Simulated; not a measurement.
**MoPt under changes of volume**

One of the cells (15.605 Å³/atom); the others are scaled copies at fixed shape and fractional positions:

```
Pt Mo
1.0
     2.82147    0.00000    0.00000
    -1.41074    2.44347    0.00000
     0.00000    0.00000    4.52709
Pt Mo
1 1
Cartesian
  0.0000 1.6290 2.2635
  1.4107 0.8145 0.0000
```

The cell comes from a database or a generator and needn't be the stable form of this composition.

```yaml
Program: an electronic-structure code
Functional: LDA
Potentials_or_basis: all-electron LAPW, scalar-relativistic
Cutoff: 259 eV (chosen from the basis error)
Basis_error_allowed: 0.001 eV/atom
k_mesh: 11 × 11 × 6
Occupations: fermi-dirac, width 0.05 eV
Spin: no spin polarisation
```

```tsv
volume (Å³/atom)	energy over the lowest point (meV/atom)	pressure (GPa)
14.669	0.00	1.3
14.981	?	?
15.293	19.48	-10.7
15.605	45.35	-15.7
15.917	80.31	-20.1
16.230	123.31	-23.9
16.542	173.38	-27.3
```

**Question.** What does the run at 14.981 Å³/atom give?

**Answer.** Energy over the lowest point 3.91 meV/atom; pressure -5.1 GPa.

Worked out: A Birch-Murnaghan fit of order 3 (a polynomial in V^(-2/3)) to the other rows has its minimum at 14.73 Å³/atom with B0 = V·E''(V) = 312 GPa and B' = 4.9 at fixed shape and positions, which overstates the stiffness. It gives 3.92 meV/atom at 14.981 Å³/atom, against the run's 3.91, and -dE/dV = -5.1 GPa, against -5.1.

Energies are extrapolated to zero smearing.

Run times: 7 timed runs behind this (LDA single point; inputs of 2 atoms) took 1.7 to 2.1 min of wall time each (median 1.8 min), on one thread of Intel Xeon at 2.5 GHz (Skylake/Cascade Lake). Launch command: `dft run input.yaml --threads 1 --pin off --max-ram 3072MiB --backend cpu --events-out ev --progress --plain --runs-dir out`. The hosts were shared with other jobs. The program was a development build.
